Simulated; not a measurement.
**Ti: the effect of target pressure**

Crystal: Ti.

```xyz
1
Lattice="-1.6410 1.6410 1.6410 1.6410 -1.6410 1.6410 1.6410 1.6410 -1.6410" Properties=species:S:1:pos:R:3 pbc="T T T"
Ti    0.0000    0.0000    0.0000
```

This isn't the form of Ti at room conditions, which is hcp.

Alike in all runs:

* Program: an electronic-structure code
* Task: relaxation of cell and atoms
* Functional: PBEsol
* Potentials or basis: all-electron LAPW, scalar-relativistic
* Basis error allowed: 0.001 eV/atom
* k mesh: 11 × 11 × 11
* Occupations: fermi-dirac, width 0.05 eV
* Spin: no spin polarisation

Each run relaxes the cell or the atoms first.

| target pressure | relaxed volume (Å³/atom) |
| --- | --- |
| 0 GPa | ? |
| 5 GPa | 15.86 |
| 10 GPa | 15.29 |
| 20 GPa | 14.36 |
| 30 GPa | 13.59 |

**Question.** What does the run with target pressure 0 GPa give?

**Answer.** Relaxed volume 16.52 Å³/atom.

Worked out: In Murnaghan's law V^(-B') rises as a straight line in P. The other rows fit best with B' = 2.6, V0 = 16.51 Å³/atom and B0 = 119 GPa, which gives 16.51 Å³/atom at 0 GPa, against the run's 16.52.

Caveats: the volume moved by over 15 % (some runs).

Time and hardware: 5 timed runs behind this (PBEsol cell relaxation) took 7.2 to 9.1 s of wall time each (median 7.6 s), on one thread of Arm Neoverse V2. Launch command: `dft run input.yaml --threads 1 --pin off --max-ram 3072MiB --backend cpu --events-out ev --progress --plain --runs-dir out`. The hosts were shared, so the times are rough. The program was a development build.
